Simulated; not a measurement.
Theory: DFT PBE, scalar-relativistic, plane waves, PAW. All cells share a 420 eV cutoff and Γ-centred k meshes spaced at most about 0.3 Å⁻¹ (about 0.25 or finer for metals, 2π included). No spin polarisation in the final relaxations.

These are static total energies at zero pressure. Lower structures may exist.

Problem. Order these relaxed structures of Mo₂SeS₃ by energy, lowest first, with the energy over the lowest of them.
A. Space group I4/mmm (No. 139), tetragonal, a = 3.691 Å, c = 22.561 Å. Around Mo lie 4 S at 2.46 Å and 4 Mo at 2.61 Å; Se is surrounded by 4 S at 2.61 Å; around S on a site of symmetry 4mm lie 4 Mo at 2.46 Å; S on a site of symmetry 4/mmm is surrounded by 4 Se at 2.61 Å.
B. Space group P-6m2 (No. 187), hexagonal, a = 3.250 Å, c = 11.476 Å. Mo has 3 S at 2.38 Å and 3 Se at 2.69 Å; around Se lie 6 Mo at 2.69 Å, 6 Se at 3.25 Å and 2 S at 3.39 Å; S on a site of symmetry -6m2 is surrounded by 2 S at 2.34 Å; around S on a site of symmetry 3m lie 1 S at 2.34 Å, 3 Mo at 2.38 Å, 6 S at 3.25 Å and 1 Se at 3.39 Å.
C. Space group P3m1 (No. 156), trigonal, a = 3.218 Å, c = 14.785 Å. Around Mo on its first site lie 6 S at 2.42 Å; Mo on its second site has 3 S at 2.41 Å and 3 Se at 2.53 Å; around Se lie 3 Mo at 2.53 Å; S on its first site is surrounded by 3 Mo at 2.42 Å; 2 more sites not described.

Solution. C (0 meV/atom), A (744 meV/atom), B (754 meV/atom). Forms: C P3m1; A I4/mmm; B P-6m2. Counting S or Se atoms around Mo (for each partner element, those within 1.25 times its shortest distance or 1.15 times the sum of covalent radii, where it is the nearest in units of that sum or under 1.3): C has Mo 6; A has Mo 4; B has Mo 6. B holds S–S units of three or more atoms (shortest 2.34 Å) (bonds between like non-metal atoms; other contacts aren't counted).

For metals, differences of a few meV/atom aren't resolved. No dispersion correction is applied, so the spacing and binding between layers, chains or molecules are poorly described (P3m1, I4/mmm), and this can change margins and order among such cells. The P3m1 cell at 22.1 Å³/atom was relaxed from a Materials Project cell. Cells relaxed within their symmetry can be saddle points. Some types were kept out of the candidates beforehand, so the set may lack a known form.

Timing: 3 of the runs behind this (PBE cell relaxation; inputs of 6 atoms) needed 86 s to 9.3 min of wall time each, on one thread of Arm Neoverse N1. Launch command: `dft run input.yaml --threads 1 --pin off --max-ram 2560MiB --backend cpu --events-out ev --progress --plain --runs-dir out`. The hosts were shared with other jobs. The program was a development build.
